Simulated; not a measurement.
Runs of the program on ScF3. Symmetry: Pm-3m, No. 221, cubic system. Conventional cell: a = 4.012 Å, b = 4.012 Å, c = 4.012 Å, α = 90.00°, β = 90.00°, γ = 90.00°. Around Sc (site symmetry m-3m) lie 6 F at 2.01 Å. F (site symmetry 4/mmm) has 2 Sc at 2.01 Å as nearest neighbours.

```tsv
task	level	cell	points for each segment of the path	gap on the mesh (eV)	pressure (GPa)	relaxed volume (Å³/atom)
relaxation of cell and atoms	PBEsol	relaxed	-	6.30	0.0	(c)
band structure	PBEsol	as given	14	6.32	(a)	-
band structure	LDA	as given	14	(b)	-3.0	-
relaxation of cell and atoms	LDA	relaxed	-	6.39	0.0	15.68
```

Alike in all rows: potentials or basis built-in PAW; no spin polarisation; k mesh 7 × 7 × 7; cutoff (eV) 420; smearing fermi-dirac 0.05 eV.

Problem. Fill in the values left out.

Solution. (a) 0.6; (b) 6.24; (c) 16.24.

Caveats: the PAW data sets come from PBE, with cores solved anew for the run's functional, which leaves a small shift of forces and pressure; odd divisions of the mesh miss points on the zone boundary, where band edges often lie, so the gap on the mesh can be too wide (some runs); the plane-wave basis is chosen anew once the cell has moved, so the energies of steps on either side of that aren't comparable (some runs).

A k mesh can miss the band edges.

Runs at the PBE level aren't shown here.

Wall time of the runs with 4 atoms in the input: LDA band structure, 2.4 s; PBEsol band structure, 3.4 s; PBEsol cell relaxation, 5.4 s; LDA cell relaxation, 8.3 s. They ran on 2 threads of Intel Xeon at 2.7 GHz. The times give a sense of scale, and aren't a controlled comparison. The hosts were shared, so the times are rough. The program was a development build.
